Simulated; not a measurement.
Runs of the program on Pb. Symmetry: P6_3/mmc, No. 194, hexagonal system. The conventional cell has a = 3.480 Å, b = 3.480 Å, c = 5.590 Å, α = 90.00°, β = 90.00°, γ = 120.00°. Pb (site symmetry -6m2) has 12 Pb at 3.44 to 3.48 Å as nearest neighbours. This isn't the form of Pb at room conditions, which is fcc.

| task | level | spin | cell | k mesh | points for each segment of the path | target pressure (GPa) | gap on the mesh (eV) | pressure (GPa) | relaxed volume (Å³/atom) |
| --- | --- | --- | --- | --- | --- | --- | --- | --- | --- |
| band structure | PBE | SOC, no magnetisation | as given | 7 × 7 × 4 | 14 | - | none | 4.0 | - |
| relaxation of cell and atoms | PBEsol | off | relaxed to 20 GPa | 9 × 9 × 5 | - | 20 | none | 20.0 | - |
| relaxation of cell and atoms | PBE | SOC, no magnetisation | relaxed | 7 × 7 × 4 | - | - | none | 0.0 | (a) |
| relaxation of cell and atoms | PBEsol | off | relaxed to 30 GPa | 9 × 9 × 5 | - | 30 | none | 30.0 | - |
| band structure | PBE | off | as given | 7 × 7 × 4 | 14 | - | none | 3.8 | - |
| relaxation of cell and atoms | PBEsol | off | relaxed to 10 GPa | 9 × 9 × 5 | - | 10 | none | 10.0 | - |
| relaxation of cell and atoms | PBE | off | relaxed | 7 × 7 × 4 | - | - | none | 0.0 | 31.72 |

Alike in all rows: potentials or basis built-in PAW; cutoff (eV) 420; smearing fermi-dirac 0.05 eV.

**Question.** Fill in the values left out.

**Answer.** (a) 32.25.

Caveats: the plane-wave basis is chosen anew once the cell has moved, so the energies of steps on either side of that aren't comparable (some runs); the PAW data sets come from PBE, with cores solved anew for the run's functional, which leaves a small shift of forces and pressure (some runs); the volume moved by over 15 % (some runs); spin-orbit coupling is left out, which moves the levels of the heavy elements (some runs).

A k mesh can miss the band edges, and rows without SOC leave out spin-orbit coupling on Pb.

A gap of «none» marks a metal or a gap under the smearing width.

Wall time of the runs with 2 atoms in the input: PBE band structure, 2.2 s; PBE cell relaxation, 3.5 s; PBEsol cell relaxation (3 runs), 5.8 to 7.6 s each; PBE cell relaxation with spin-orbit coupling, 26 s; PBE band structure with spin-orbit coupling, 28 s. They ran on 2 threads of Arm Neoverse V2. Launch command: `dft run input.yaml --threads 2 --pin off --max-ram 5632MiB --backend cpu --events-out ev --progress --plain --runs-dir out`. The times give a sense of scale, and aren't a controlled comparison. The hosts were shared, so the times are rough. The program was a development build.
